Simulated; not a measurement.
# Swapping elements in the structure of Cu

The calculation used DFT r2SCAN, scalar-relativistic, plane waves, PAW. Run with 500 eV cutoff, 18×18×6 k-mesh, Gaussian smearing of 0.10 eV, no spin polarisation.

Reference structure (relaxed):

```yaml
crystal:
  lattice:
    - [2.52934, 0.00000, 0.00000]
    - [-1.26467, 2.19047, 0.00000]
    - [0.00000, 0.00000, 8.26394]
  atoms:
    - { symbol: Cu, position: [0.00000, 0.00000, 0.00000] }
    - { symbol: Cu, position: [0.33333, 0.66667, 0.25000] }
    - { symbol: Cu, position: [0.00000, 0.00000, 0.50000] }
    - { symbol: Cu, position: [0.66667, 0.33333, 0.75000] }
```

Each substitution replaces an element on all its sites; cell and atoms are then relaxed within the symmetry of the start. The crystals needn't be the stable forms of their compositions. Lengths are those of the primitive cell. Mesh and smearing follow each crystal's size and gap, and collinear spin was kept, from parallel moments, in Fe, Co alone; the others ran without spin polarisation.

With moments and this functional the run may sit in a state above the lowest one.

(1) Give the relaxed structure after Cu→Fe.

(2) Give the relaxed structure after Cu→K.

## Answers

(1)
```yaml
crystal:
  lattice:
    - [2.56226, 0.00000, 0.00000]
    - [-1.28113, 2.21898, 0.00000]
    - [0.00000, 0.00000, 8.56809]
  atoms:
    - { symbol: Fe, position: [0.00000, 0.00000, 0.00000] }
    - { symbol: Fe, position: [0.33333, 0.66667, 0.25000] }
    - { symbol: Fe, position: [0.00000, 0.00000, 0.50000] }
    - { symbol: Fe, position: [0.66667, 0.33333, 0.75000] }
```
Symmetry: P6_3/mmc, No. 194, hexagonal system. The conventional cell has a = 2.562 Å, b = 2.562 Å, c = 8.568 Å, α = 90.00°, β = 90.00°, γ = 120.00°. Fe (site symmetry -3m) has 12 Fe at 2.56 to 2.60 Å as nearest neighbours. Fe (site symmetry -6m2) is surrounded by 12 Fe at 2.56 to 2.60 Å.

(2)
```yaml
crystal:
  lattice:
    - [4.78633, 0.00000, 0.00000]
    - [-2.39317, 4.14509, 0.00000]
    - [0.00000, 0.00000, 15.49434]
  atoms:
    - { symbol: K, position: [0.00000, 0.00000, 0.00000] }
    - { symbol: K, position: [0.33333, 0.66667, 0.25000] }
    - { symbol: K, position: [0.00000, 0.00000, 0.50000] }
    - { symbol: K, position: [0.66667, 0.33333, 0.75000] }
```
Symmetry: P6_3/mmc, No. 194, hexagonal system. Conventional cell: a = 4.786 Å, b = 4.786 Å, c = 15.494 Å, α = 90.00°, β = 90.00°, γ = 120.00°.

Time and hardware: 5 of the runs behind this (r2SCAN cell relaxation; inputs of 4 atoms) took 50 s to 6.9 min of wall time each (median 3.6 min), on one thread of AMD EPYC 9R45 (Zen 5) or Arm Neoverse V2. Launch command: `dft run input.yaml --threads 1 --pin off --max-ram 2560MiB --backend cpu --events-out ev --progress --plain --runs-dir out`. The hosts were shared with other jobs. The program was a development build.
